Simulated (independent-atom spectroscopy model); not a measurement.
# Microprobe k-ratios of BaIn₂

Material: BaIn₂, density 6.179 g/cm³ (from a DFT-relaxed cell). Simulated microprobe data: single-scattering Monte Carlo (8000 tracks, Dirac elastic cross sections, Joy-Luo stopping), k-ratios against notional pure-element standards, absorption on the way out, no fluorescence or Coster-Kronig feeding. H to Be give no line.

Beam 25 keV at normal incidence, take-off angle 40°.

```
 line  mass share (%)  k-ratio  k / mass fraction  escaping fraction  mean depth (nm)
Ba Lα            37.4    0.289               0.77               0.66              620
In Lα            62.6    0.606               0.97               0.73              650
```

Run: 1.3 s of CPU time on 1 thread of Intel(R) Xeon(R) Processor @ 2.60GHz (shared host), peak memory 0.87 GiB. The time includes the standards where they had not yet been cached.
